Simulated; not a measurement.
# Gd2Mo2C3

**The experiment.** The Crystallography Open Database holds a measured cell of monoclinic Gd2Mo2C3 (space group C2/m) at 293 K (2005): axes, shortest first, 3.357, 5.756, 11.870 Å, 15.07 Å³/atom.

Level of theory: DFT, PBE, scalar-relativistic, collinear spin; plane waves to 420 eV with PAW datasets, 10×10×6 k-mesh, Gaussian smearing of 0.05 eV; PAW files: the program's generated set soft_2.

```yaml
crystal:
  lattice:
    - [5.94296, -1.68330, -0.01611]
    - [5.94296, 1.68330, -0.01611]
    - [-2.27646, 0.00000, 5.30821]
  atoms:
    - { symbol: Gd, position: [0.39131, 0.39131, 0.17953] }
    - { symbol: Gd, position: [0.60869, 0.60869, 0.82047] }
    - { symbol: Mo, position: [0.15841, 0.15841, 0.32462] }
    - { symbol: Mo, position: [0.84159, 0.84159, 0.67538] }
    - { symbol: C, position: [0.24968, 0.24968, 0.73099] }
    - { symbol: C, position: [0.75032, 0.75032, 0.26901] }
    - { symbol: C, position: [0.00000, 0.00000, 0.00000] }
```

The chain of runs began from a measured cell (COD), expanded in volume.

Magnetic state: ferromagnetic, site spin moments Gd 6.85 μB.

The geometry was relaxed with PBE and stays fixed; the gap of the first row includes a band path, the others are on their meshes. A negative pressure means that the level wants a smaller cell.

```csv
level,k-mesh,gap (eV),P (GPa),largest spin moment (μB),f electrons (Löwdin),rough cost (core-min)
PBE,10×10×6,metal,0.0,6.85,7.10,–
```

Q: One more run on this cell gave a gap of zero (metallic), a pressure of -5.5 GPa, a largest spin moment of 6.85 μB. Which level was it?
A. r²SCAN (10×10×6, 500 eV)
B. LDA (10×10×6)
C. PBEsol (10×10×6)
D. PBE with spin–orbit coupling, moments started along [001] (10×10×6)

A: C.

Q: One more run on this cell gave a gap of zero (metallic), a pressure of -0.6 GPa, a largest spin moment of 6.94 μB. Which level was it?
A. PBEsol (10×10×6)
B. r²SCAN (10×10×6, 500 eV)
C. LDA (10×10×6)
D. PBE with spin–orbit coupling, moments started along [001] (10×10×6)

A: B.

The levels offered and not asked for:
```tsv
level	k-mesh	gap (eV)	P (GPa)	largest spin moment (μB)	f electrons (Löwdin)	rough cost (core-min)
LDA	10×10×6	metal	-9.2	6.83	7.11	–
PBE with spin–orbit coupling, moments started along [001]	10×10×6	metal	-0.1	6.62	7.10	14
```

**Why the levels differ.**

To first order a pressure P at this geometry moves the equilibrium volume by ΔV/V ≈ P/B0, with B0 = 146 GPa from PBE's equation of state: r²SCAN −0.57/145.7 = −0.4 %, about 15.1 Å³/atom; PBEsol −5.47/145.7 = −3.8 %, about 14.6 Å³/atom; LDA −9.23/145.7 = −6.3 %, about 14.2 Å³/atom (from 15.15). These are estimates, not relaxations, and those over 6 % overshoot where the cell shrinks, since it stiffens.

The database's cell has 15.07 Å³/atom; among these estimates r²SCAN comes closest, with PBE about as close.

The pressures rise from LDA over PBEsol to PBE. The gradient terms favour an uneven density and so weaken the binding; PBEsol's are smaller than PBE's, and LDA has none.

**Comparison.** The computed cell (3.367, 5.776, 11.886 Å, 15.15 Å³/atom) differs from the database's by +0.6 % in volume, about +0.2 % in length. Agreement this close is partly luck: the calculation is for a static lattice, the crystal has zero-point motion and thermal expansion.

Site moments are integrated over atomic spheres, and over Gaussian weights of 0.5 Å with spin–orbit coupling, which catches less, so rows with and without it don't compare exactly; the coupling itself also lowers spin moments.

Without a U the 4f levels of Gd lie too near the Fermi level, so their share of the states there, and what hangs on it, is overstated. The run wasn't fully tested for a lower electronic state.

Levels after the first row that show no cost went on from its state.

Pressures are a third of the stress tensor's trace; costs are rough, on shared cores (Intel(R) Xeon(R) Platinum 8559C (Emerald Rapids)).
